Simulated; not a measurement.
The system is MgO2.

```
CELL_PARAMETERS angstrom
4.82861 0.00000 0.00000
0.00000 4.82861 0.00000
0.00000 0.00000 4.82861
ATOMIC_POSITIONS crystal
Mg 0.00000 0.00000 0.00000
Mg 0.50000 0.00000 0.50000
Mg 0.50000 0.50000 0.00000
Mg 0.00000 0.50000 0.50000
O 0.58942 0.91058 0.08942
O 0.91058 0.08942 0.58942
O 0.08942 0.58942 0.91058
O 0.41058 0.41058 0.41058
O 0.58942 0.58942 0.58942
O 0.91058 0.41058 0.08942
O 0.08942 0.91058 0.41058
O 0.41058 0.08942 0.91058
```

The cell is a database's computed one.

```yaml
Program: an electronic-structure code
Task: single point
Functional: PBE
Potentials_or_basis: all-electron LAPW, scalar-relativistic
Cutoff: 597 eV (chosen from the basis error)
Basis_error_allowed: 0.001 eV/atom
k_mesh: 6 × 6 × 6
Occupations: fermi-dirac, width 0.05 eV
Spin: no spin polarisation
```

On this cell: pressure 5.6 GPa; largest force 0.084 eV/Å; band gap on the k mesh 3.98 eV, indirect (least direct gap 4.11 eV).

The same run follows on a disturbed copy (atoms moved at random, drawn with an rms of 0.05 Å):

```xyz
12
Lattice="4.8286 0.0000 0.0000 0.0000 4.8286 0.0000 0.0000 0.0000 4.8286" Properties=species:S:1:pos:R:3 pbc="T T T"
Mg   -0.0222   -0.0440   -0.0429
Mg    2.4026   -0.0456    2.4105
Mg    2.4010    2.3777   -0.0171
Mg    0.0226    2.4314    2.4017
O     2.8647    4.3586    0.3944
O     4.3668    0.4272    2.8353
O     0.4399    2.8368    4.4186
O     2.0539    1.9843    1.9240
O     2.8321    2.8730    2.8870
O     4.3859    2.0452    0.4740
O     0.4403    4.3574    2.0187
O     1.9934    0.4084    4.3776
```

Question: What changes?

Answer: The energy moves by +15.5 meV/atom; pressure 5.9 GPa; largest force 1.086 eV/Å; band gap on the k mesh 3.65 eV, indirect (least direct gap 3.76 eV).

Forces in eV/Å, atoms in the order of the input:
```
Mg   0.223  0.451  0.435
Mg   0.116  0.428 -0.279
Mg   0.200  0.143 -0.018
Mg  -0.113 -0.417  0.327
O   -0.328  0.220  0.113
O    0.528 -0.119 -0.162
O    0.109  0.015 -0.364
O   -0.313  0.119  1.020
O    0.046 -0.781 -0.753
O    0.000 -0.792 -0.284
O   -0.346  0.739 -0.258
O   -0.121 -0.006  0.222
```

Stress tensor (GPa, compression positive):
```
 5.59  1.21 -0.25
 1.21  6.03 -1.74
-0.25 -1.74  6.12
```

A k mesh can miss the band edges.

Of two timed runs behind this (PBE single point; inputs of 12 atoms), the shorter took 11 s of wall time and the longer 1.9 min, on 8 threads of Intel Xeon 6975P-C (Granite Rapids). Launch command: `dft run input.yaml --threads 8 --pin off --max-ram 24576MiB --backend cpu --events-out ev --progress --plain --runs-dir out`. The hosts were shared, and the program was a development build.
